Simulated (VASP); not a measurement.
# TiS3 (P2_1/m) in VASP: settings compared, part 2 of 2

VASP 6.6.1. The steps go on from the part before.

## (3) Relaxation of cell and atoms, PBEsol, target pressure 10 GPa, at which the enthalpy is minimised

File INCAR:

```
SYSTEM = TiS3
PREC = Accurate
ENCUT = 600
EDIFF = 1E-6
ISMEAR = -1
SIGMA = 0.05
LREAL = .FALSE.
LASPH = .TRUE.
NELM = 80
ALGO = Normal
ISIF = 3
LWAVE = .FALSE.
LCHARG = .FALSE.
GGA = PS
IBRION = 2
NSW = 60
EDIFFG = -0.01
PSTRESS = 100
```

File KPOINTS:

```
regular mesh
0
G
  5 6 3
  0 0 0
```

File POSCAR:

```
TiS3
1.0
    4.9476000000      0.0000000000      0.0000000000
    0.0000000000      3.3787000000      0.0000000000
   -1.1595383790      0.0000000000      8.6707107643
Ti S
2 6
Direct
    0.7128000000      0.7500000000      0.8490000000
    0.2872000000      0.2500000000      0.1510000000
    0.1117000000      0.7500000000      0.3270000000
    0.8883000000      0.2500000000      0.6730000000
    0.2399000000      0.7500000000      0.9486000000
    0.7601000000      0.2500000000      0.0514000000
    0.5386000000      0.7500000000      0.3236000000
    0.4614000000      0.2500000000      0.6764000000
```

Potentials or basis: VASP PAW PBE potentials, release 64 (Ti_sv, S).

On the command line:

```sh
$ cat potpaw_PBE.64/Ti_sv/POTCAR potpaw_PBE.64/S/POTCAR > POTCAR
$ mpirun -np 1 vasp_std > vasp.out
```

OUTCAR:

```text
SYSTEM = TiS3
   PREC = Accurate
   ENCUT = 600
   EDIFF = 1E-6
   ISMEAR = -1
   LREAL = .FALSE.
   LASPH = .TRUE.
   NELM = 80
   ISIF = 3
   GGA = PS
   IBRION = 2
   NSW = 60
   EDIFFG = -0.01
   PSTRESS = 100

 ion  position               nearest neighbor table
   1  0.713  0.750  0.849-   6 2.44   6 2.44   8 2.49   8 2.49   4 2.52   4 2.52   5 2.60   5 2.64

   2  0.287  0.250  0.151-   5 2.44   5 2.44   7 2.49   7 2.49   3 2.52   3 2.52   6 2.60   6 2.64

   3  0.112  0.750  0.327-   7 2.12   2 2.52   2 2.52
   4  0.888  0.250  0.673-   8 2.12   1 2.52   1 2.52
   5  0.240  0.750  0.949-   2 2.44   2 2.44   1 2.60   1 2.64
   6  0.760  0.250  0.051-   1 2.44   1 2.44   2 2.60   2 2.64
   7  0.539  0.750  0.324-   3 2.12   2 2.49   2 2.49
   8  0.461  0.250  0.676-   4 2.12   1 2.49   1 2.49

  LATTYP: Found a simple monoclinic cell.
 ALAT       =     4.9476000000
[... 426 lines left out ...]
  ext. energy  EPLUGINS =         0.00000000
  ---------------------------------------------------
  free energy    TOTEN  =       -50.94276161 eV

  energy without entropy =      -50.93458083  energy(sigma->0) =      -50.93867122

 E-fermi :   8.1962     XC(G=0): -11.3607

 val. band max:        8.1437088740   @ k =   0.0000   0.0000   0.3333
 cond. band min:       8.2229268908   @ k =  -0.2000   0.0000   0.3333
 fundamental gap:      0.0792180168
 Fermi energy:         8.1961834836

 k-point     1 :       0.0000    0.0000    0.0000
  band No.  band energies     occupation
      1     -48.6381      2.00000
      2     -48.6357      2.00000
      3     -25.1463      2.00000
      4     -25.1193      2.00000
      5     -25.0562      2.00000
      6     -25.0505      2.00000
[... 925 lines left out ...]
     35      10.5369      0.00000
     36      10.9167      0.00000

 [... further k-points ...]

------------------------ aborting loop because EDIFF is reached ----------------------------------------

  FORCE on cell =-STRESS in cart. coord.  units (eV):
  Direction    XX          YY          ZZ          XY          YZ          ZX
  --------------------------------------------------------------------------------------
  -------------------------------------------------------------------------------------
  Total        7.7279327      7.7030469      7.7074010      0.0000000      0.0000000     -0.0089083
  in kB      100.4218043    100.0984226    100.1550019      0.0000000      0.0000000     -0.1157600
  external PRESSURE =       0.2250762 kB  Pullay stress =     100.0000000 kB
[... 27 lines left out ...]
  energy  without entropy=      -50.9345808317  energy(sigma->0) =      -50.93867122

  enthalpy is  TOTEN    =       -43.2472887517 eV   P V=        7.6954728598

 reached required accuracy - stopping structural energy minimisation
```

OSZICAR:

```text
N       E                     dE             d eps       ncg     rms          rms(c)
DAV:   1     0.693704445601E+03    0.69370E+03   -0.30716E+04  2304   0.186E+03
DAV:   2     0.568795664660E+02   -0.63682E+03   -0.62090E+03  2364   0.489E+02
DAV:   3    -0.492857472717E+02   -0.10617E+03   -0.10282E+03  3664   0.163E+02
DAV:   4    -0.574737159842E+02   -0.81880E+01   -0.81548E+01  3592   0.439E+01
[... 358 lines left out ...]
DAV:   1    -0.509427635480E+02   -0.11813E-02   -0.20840E-03  2448   0.377E-01    0.469E-02
DAV:   2    -0.509427710678E+02   -0.75198E-05   -0.31792E-04  2796   0.118E-01    0.244E-02
DAV:   3    -0.509427655118E+02    0.55560E-05   -0.65100E-05  3128   0.515E-02    0.163E-02
DAV:   4    -0.509427618622E+02    0.36495E-05   -0.15572E-05  3304   0.285E-02    0.518E-03
DAV:   5    -0.509427616115E+02    0.25071E-06   -0.19213E-06  2028   0.697E-03
  37 F= -.43247289E+02 E0= -.43243198E+02  d E =-.252196E-04
```

CONTCAR:

```text
TiS3
   1.00000000000000
     4.6722975739288071    0.0000000000000000    0.0062390803767625
     0.0000000000000000    3.2608800958936461    0.0000000000000000
    -1.0842212304607242    0.0000000000000000    8.0910123359105768
  Ti              S
     2     6
Direct
     0.7123638264363092    0.7500000000000000    0.8352818195600986
     0.2876361735636906    0.2500000000000000    0.1647181804399013
     0.1248375120520976    0.7500000000000000    0.3536503753547766
     0.8751624879479024    0.2500000000000000    0.6463496246452236
     0.2359426879942166    0.7500000000000000    0.9442698625299915
     0.7640573120057830    0.2500000000000000    0.0557301374700085
     0.5592490255466392    0.7500000000000000    0.3349327335697441
     0.4407509744533605    0.2500000000000000    0.6650672664302560

  0.00000000E+00  0.00000000E+00  0.00000000E+00
  0.00000000E+00  0.00000000E+00  0.00000000E+00
  0.00000000E+00  0.00000000E+00  0.00000000E+00
  0.00000000E+00  0.00000000E+00  0.00000000E+00
  0.00000000E+00  0.00000000E+00  0.00000000E+00
  0.00000000E+00  0.00000000E+00  0.00000000E+00
  0.00000000E+00  0.00000000E+00  0.00000000E+00
  0.00000000E+00  0.00000000E+00  0.00000000E+00
```

Wall time 38 min (1 thread of Intel Xeon 6975P-C (Granite Rapids), shared host); peak memory 0.38 GiB.

Results:

| Property | Result |
| --- | --- |
| Free energy | -50.9428 eV |
| Relaxed volume | 15.41 Å³/atom |
| Relaxed cell | a = 4.672 Å, b = 3.261 Å, c = 8.163 Å, α = 90.00°, β = 97.56°, γ = 90.00° |
| Space group after relaxing (to 0.05 Å) | P2_1/m (No. 11) |
| Energy change on relaxing (the enthalpy is what falls) | +51.7 meV/atom |
| Ionic steps | 37 |
| Pressure after relaxing | 10.0 GPa |
| Largest force after relaxing | 0.008 eV/Å |
| Band gap on the k mesh | none (metal or under the smearing width) |

Forces on the atoms (eV/Å):
```
Ti   0.002  0.000 -0.005
Ti  -0.002  0.000  0.005
S   -0.006  0.000  0.001
S    0.006  0.000 -0.001
S   -0.001  0.000  0.005
S    0.001  0.000 -0.005
S    0.006  0.000 -0.005
S   -0.006  0.000  0.005
```

The path:
```csv
step,energy change (eV),largest force (eV/Å),pressure (GPa),volume (Å³)
1,0.0000,1.2071,-2.78,144.94
2,2.8137,6.2430,36.77,116.66
3,0.1299,0.8857,8.37,133.14
4,0.1507,0.9595,8.78,132.79
5,0.2651,0.5161,9.82,129.04
6,0.3676,0.6296,10.52,127.19
7,0.3938,0.5004,10.42,125.50
8,0.4230,0.5075,10.49,124.96
9,0.3677,0.3466,9.12,124.87
10,0.3586,0.4045,8.16,124.80
11,0.5475,0.3590,12.23,121.66
12,0.4477,0.1717,10.36,123.05
13,0.4241,0.1228,10.07,123.33
14,0.4164,0.1397,9.96,123.45
15,0.4113,0.1086,10.10,123.49
16,0.4075,0.1407,10.26,123.54
17,0.3973,0.1096,10.09,123.68
18,0.3756,0.0536,9.59,124.01
19,0.3836,0.0520,9.74,123.86
20,0.4078,0.0783,10.19,123.45
21,0.4023,0.0496,10.06,123.52
22,0.3984,0.0396,9.94,123.58
23,0.4017,0.0353,9.96,123.52
24,0.4122,0.0226,10.06,123.35
25,0.4119,0.0211,10.05,123.35
26,0.4116,0.0317,9.98,123.35
27,0.4132,0.0258,9.95,123.32
28,0.4162,0.0501,9.92,123.27
29,0.4234,0.0210,10.09,123.15
30,0.4247,0.0162,10.12,123.13
31,0.4208,0.0173,10.09,123.19
32,0.4093,0.0316,9.92,123.37
33,0.4103,0.0197,9.94,123.35
34,0.4115,0.0138,9.98,123.33
35,0.4133,0.0116,10.02,123.30
36,0.4150,0.0162,10.05,123.28
37,0.4138,0.0081,10.02,123.30
```

Final structure:
```
CELL_PARAMETERS angstrom
4.67230 0.00000 0.00624
0.00000 3.26088 0.00000
-1.08422 0.00000 8.09101
ATOMIC_POSITIONS crystal
Ti 0.71236 0.75000 0.83528
Ti 0.28764 0.25000 0.16472
S 0.12484 0.75000 0.35365
S 0.87516 0.25000 0.64635
S 0.23594 0.75000 0.94427
S 0.76406 0.25000 0.05573
S 0.55925 0.75000 0.33493
S 0.44075 0.25000 0.66507
```

Caveat: the cell is relaxed towards a set pressure, so the enthalpy falls and the energy may rise; the PAW data sets were made with another functional, which shifts forces and pressure a little; this functional lacks dispersion, which binds the layers, so the pressure and a relaxed spacing across them are unreliable.

## (4) Relaxation of cell and atoms, PBEsol, target pressure 20 GPa, at which the enthalpy is minimised

Edit INCAR of step 3 so:

```diff
@@ -17,2 +17,2 @@
 EDIFFG = -0.01
-PSTRESS = 100
+PSTRESS = 200
```

KPOINTS is that of step 3.

POSCAR is that of step 3.

On the command line:

```sh
$ cat potpaw_PBE.64/Ti_sv/POTCAR potpaw_PBE.64/S/POTCAR > POTCAR
$ mpirun -np 1 vasp_std > vasp.out
```

Wall time 32 min (1 thread of Intel Xeon 6975P-C (Granite Rapids), shared host); peak memory 0.39 GiB.

Results (log left out):

```
Free energy                                            : -50.0182 eV
Relaxed volume                                         : 14.15 Å³/atom
Relaxed cell                                           : a = 4.534 Å, b = 3.175 Å, c = 7.935 Å, α = 90.00°, β = 97.71°, γ = 90.00°
Space group after relaxing (to 0.05 Å)                 : P2_1/m (No. 11)
Energy change on relaxing (the enthalpy is what falls) : +167.3 meV/atom
Ionic steps                                            : 36
Pressure after relaxing                                : 20.0 GPa
Largest force after relaxing                           : 0.007 eV/Å
Band gap on the k mesh                                 : none (metal or under the smearing width)
```

Forces on the atoms (eV/Å):
```
Ti   0.003  0.000 -0.002
Ti  -0.003  0.000  0.002
S   -0.002  0.000  0.007
S    0.002  0.000 -0.007
S    0.000  0.000  0.003
S    0.000  0.000 -0.003
S    0.000  0.000  0.000
S    0.000  0.000  0.000
```

The path:
```csv
step,energy change (eV),largest force (eV/Å),pressure (GPa),volume (Å³)
1,0.0000,1.2071,-2.78,144.94
2,10.3376,12.6361,94.63,97.31
3,0.6650,1.6825,16.55,125.94
4,0.7818,1.8906,18.05,124.92
5,0.8285,1.9710,18.63,124.54
6,1.2030,1.0152,20.68,118.18
7,1.5370,1.0938,22.35,115.27
8,1.3229,0.9411,18.44,115.08
9,1.3237,0.9977,18.30,115.07
10,1.4968,0.5487,20.97,112.55
11,1.6350,0.3623,22.52,111.30
12,1.3061,0.5440,16.95,113.99
13,1.4566,0.2240,19.82,112.55
14,1.4453,0.1853,20.21,112.57
15,1.4425,0.1655,20.47,112.58
16,1.3645,0.1222,19.77,113.15
17,1.3036,0.1202,19.20,113.62
18,1.3451,0.1058,20.07,113.26
19,1.3578,0.1167,20.32,113.15
20,1.3465,0.0985,20.17,113.21
21,1.3352,0.1396,19.96,113.28
22,1.3360,0.0869,20.06,113.25
23,1.3365,0.0928,20.09,113.25
24,1.3197,0.0483,19.82,113.37
25,1.3060,0.0583,19.59,113.48
26,1.3232,0.0559,19.85,113.33
27,1.3460,0.0645,20.20,113.15
28,1.3391,0.0598,20.10,113.20
29,1.3268,0.0586,19.91,113.29
30,1.3319,0.0438,19.95,113.25
31,1.3441,0.0232,20.08,113.15
32,1.3333,0.0171,19.95,113.23
33,1.3293,0.0182,19.87,113.26
34,1.3370,0.0142,20.00,113.20
35,1.3352,0.0119,19.97,113.22
36,1.3383,0.0074,20.01,113.19
```

Final structure:
```
Ti S
1.0
     4.53394    0.00000   -0.00059
     0.00000    3.17477    0.00000
    -1.06331    0.00000    7.86381
Ti S
2 6
Direct
  0.70997 0.75000 0.83032
  0.29003 0.25000 0.16968
  0.12281 0.75000 0.36277
  0.87719 0.25000 0.63723
  0.23502 0.75000 0.94237
  0.76498 0.25000 0.05763
  0.57486 0.75000 0.33912
  0.42514 0.25000 0.66088
```

Levels at points of the mesh, in eV from the Fermi level:
```
           k point  band 28  band 29  band 30  band 31  band 32  band 33
(0.00, 0.00, 0.00)    -0.72    -0.51     0.00     0.37     0.39     2.56
(0.00, 0.50, 0.00)    -2.30    -1.95    -1.95     1.60     1.60     2.39
```

Caveat: the cell is relaxed towards a set pressure, so the enthalpy falls and the energy may rise; the volume moved by over 15 % at a fixed basis, so the end points are rough; the PAW data sets were made with another functional, which shifts forces and pressure a little; this functional lacks dispersion, which binds the layers, so the pressure and a relaxed spacing across them are unreliable.

## (5) Relaxation of cell and atoms, BLYP+D3

File INCAR:

```
SYSTEM = TiS3
  PREC = Accurate
  ENCUT = 600
  EDIFF = 1E-6
  ISMEAR = -1
  SIGMA = 0.05
  LREAL = .FALSE.
  LASPH = .TRUE.
  NELM = 60
  ALGO = Normal
  ISIF = 3
  LWAVE = .FALSE.
  LCHARG = .FALSE.
  GGA = B5
  ALDAX = 1.0
  AGGAX = 1.0
  AGGAC = 1.0
  ALDAC = 0.0
  IVDW = 11
  VDW_S6 = 1.0
  VDW_S8 = 1.682
  VDW_SR = 1.094
  VDW_SR8 = 1.0
  IBRION = 2
  NSW = 40
  EDIFFG = -0.01
```

File KPOINTS:

```
Automatic mesh
0
G
  5 6 3
  0 0 0
```

POSCAR is that of step 4.

On the command line:

```sh
$ cat potpaw_PBE.64/Ti_sv/POTCAR potpaw_PBE.64/S/POTCAR > POTCAR
$ mpirun -np 1 vasp_std > vasp.out
```

Run time: 38 min. Hardware: 1 thread of Intel Xeon Platinum 8259CL at 2.50GHz (Skylake/Cascade Lake), shared host; peak memory 0.38 GiB.

It converged, with:

```yaml
Free_energy: -46.2421 eV
Relaxed_volume: 19.39 Å³/atom
Relaxed_cell: a = 5.013 Å, b = 3.471 Å, c = 8.983 Å, α = 90.00°, β = 97.02°, γ = 90.00°
Space_group_after_relaxing_to_0.05_Å: P2_1/m (No. 11)
Energy_gained_by_relaxing: 30.4 meV/atom
Ionic_steps: 19
Pressure_after_relaxing: 0.0 GPa
Largest_force_after_relaxing: 0.006 eV/Å
Band_gap_on_the_k_mesh: 0.41 eV, indirect (least direct gap 0.42 eV)
Dispersion_energy_per_atom: -0.397 eV
```

Forces on the atoms (eV/Å):
```
Ti   0.001  0.000  0.002
Ti  -0.001  0.000 -0.002
S   -0.001  0.000  0.006
S    0.001  0.000 -0.006
S    0.000  0.000 -0.002
S    0.000  0.000  0.002
S   -0.005  0.000  0.001
S    0.005  0.000 -0.001
```

Step by step:
```tsv
step	energy change (eV)	largest force (eV/Å)	pressure (GPa)	volume (Å³)
1	0.0000	0.9638	3.80	144.94
2	-0.1931	0.5378	-0.08	154.10
3	-0.2106	0.4314	0.60	152.00
4	-0.2329	0.2314	-0.39	154.14
5	-0.2340	0.2634	-0.64	154.73
6	-0.2375	0.2272	0.54	154.32
7	-0.2408	0.0521	0.05	154.49
8	-0.2415	0.0498	0.04	154.58
9	-0.2417	0.0505	0.03	154.68
10	-0.2422	0.0470	0.05	154.81
11	-0.2421	0.0990	0.06	155.07
12	-0.2424	0.0653	0.04	154.93
13	-0.2427	0.0413	-0.01	155.08
14	-0.2429	0.0351	-0.18	155.37
15	-0.2429	0.0289	-0.17	155.30
16	-0.2432	0.0093	-0.03	155.16
17	-0.2432	0.0105	0.00	155.12
18	-0.2432	0.0107	-0.01	155.13
19	-0.2432	0.0061	0.00	155.12
```

Final structure:
```cif
data_structure
_symmetry_space_group_name_H-M 'P 1'
_symmetry_Int_Tables_number 1
_cell_length_a 5.0133
_cell_length_b 3.4706
_cell_length_c 8.9827
_cell_angle_alpha 90.000
_cell_angle_beta 97.024
_cell_angle_gamma 90.000
_cell_volume 155.12
loop_
_atom_site_label
_atom_site_type_symbol
_atom_site_fract_x
_atom_site_fract_y
_atom_site_fract_z
_atom_site_occupancy
Ti1 Ti 0.71658 0.75000 0.84636 1
Ti2 Ti 0.28342 0.25000 0.15364 1
S1 S 0.12151 0.75000 0.32741 1
S2 S 0.87849 0.25000 0.67259 1
S3 S 0.23870 0.75000 0.95279 1
S4 S 0.76130 0.25000 0.04721 1
S5 S 0.52910 0.75000 0.32034 1
S6 S 0.47090 0.25000 0.67966 1
```

Levels at points of the mesh, in eV from the valence-band top:
| k point | band 28 | band 29 | band 30 | band 31 | band 32 | band 33 |
| --- | --- | --- | --- | --- | --- | --- |
| (0.00, 0.00, 0.00) | -0.49 | -0.17 | 0.00 | 0.49 | 0.69 | 1.99 |
| (0.00, 0.50, 0.00) | -2.10 | -1.04 | -1.04 | 1.74 | 1.74 | 1.82 |

Caveat: the PAW data sets were made with another functional, which shifts forces and pressure a little; an odd mesh through Γ misses points on the zone boundary, where band edges often lie. As with any semilocal functional, this BLYP gap is likely too small.

## (6) The runs side by side

| level | cell | target pressure | gap on the mesh (eV) | pressure (GPa) | largest force (eV/Å) |
| --- | --- | --- | --- | --- | --- |
| PBEsol | relaxed to 5 GPa | 5 GPa | none | 5.0 | 0.01 |
| PBEsol | relaxed to 10 GPa | 10 GPa | none | 10.0 | 0.01 |
| PBEsol | relaxed to 20 GPa | 20 GPa | none | 20.0 | 0.01 |
| BLYP+D3 | relaxed | - | 0.41 | 0.0 | 0.01 |

Alike in all rows: task relaxation of cell and atoms; potentials or basis VASP PAW PBE potentials, release 64 (Ti_sv, S); no spin polarisation; k mesh 5 × 6 × 3; cutoff (eV) 600; smearing fermi-dirac 0.05 eV.

Caveats: the PAW data sets were made with another functional, which shifts forces and pressure a little; the cell is relaxed towards a set pressure, so the enthalpy falls and the energy may rise (some runs); this functional lacks dispersion, which binds the layers, so the pressure and a relaxed spacing across them are unreliable (some runs); the volume moved by over 15 % at a fixed basis, so the end points are rough (some runs); an odd mesh through Γ misses points on the zone boundary, where band edges often lie (some runs).

Total energies depend on the potentials used, so only differences within one code and one set of settings carry meaning.
